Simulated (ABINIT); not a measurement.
ScF3:

```
CELL_PARAMETERS angstrom
4.01245 0.00000 0.00000
0.00000 4.01245 0.00000
0.00000 0.00000 4.01245
ATOMIC_POSITIONS crystal
Sc 0.00000 0.00000 0.00000
F 0.00000 0.00000 0.50000
F 0.00000 0.50000 0.00000
F 0.50000 0.00000 0.00000
```

```yaml
Program: ABINIT 10.8.3 (patched build)
Task: relaxation of cell and atoms
Functional: LDA
Potentials_or_basis: PseudoDojo NC SR LDA v0.4 stringent
Cutoff: 980 eV
k_mesh: 5 × 5 × 5
Occupations: fermi-dirac, width 0.05 eV
Spin: no spin polarisation
```

At the start: pressure -3.0 GPa; volume 16.15 Å³/atom.

Task: How do energy, volume and symmetry change on relaxing?

Result: Over 6 steps the energy falls by 5.1 meV/atom and the volume is 15.64 Å³/atom (-3.1 %); space group Pm-3m (No. 221, to 0.05 Å).

Step by step:
| step | energy change (eV) | largest force (eV/Å) | pressure (GPa) | volume (Å³) |
| --- | --- | --- | --- | --- |
| 1 | 0.0000 | 0.0000 | -3.05 | 64.60 |
| 2 | -0.0102 | 0.0000 | -2.36 | 64.00 |
| 3 | -0.0189 | 0.0000 | 1.04 | 62.05 |
| 4 | -0.0206 | 0.0000 | -0.08 | 62.62 |
| 5 | -0.0206 | 0.0000 | -0.01 | 62.58 |
| 6 | -0.0206 | 0.0000 | 0.00 | 62.58 |

Final structure:
```cif
data_structure
_symmetry_space_group_name_H-M 'P 1'
_symmetry_Int_Tables_number 1
_cell_length_a 3.9702
_cell_length_b 3.9702
_cell_length_c 3.9702
_cell_angle_alpha 90.000
_cell_angle_beta 90.000
_cell_angle_gamma 90.000
_cell_volume 62.58
loop_
_atom_site_label
_atom_site_type_symbol
_atom_site_fract_x
_atom_site_fract_y
_atom_site_fract_z
_atom_site_occupancy
Sc1 Sc 0.00000 0.00000 0.00000 1
F1 F 0.00000 0.00000 0.50000 1
F2 F 0.00000 0.50000 0.00000 1
F3 F 0.50000 0.00000 0.00000 1
```

Time and hardware: the LDA cell relaxation behind this (4 atoms in its input) took 5.2 min (wall time) on one thread of Intel Xeon Platinum 8259CL (Skylake/Cascade Lake). Launch command: `abinit run.abi > log 2>&1`. The host was shared, so the time is rough.
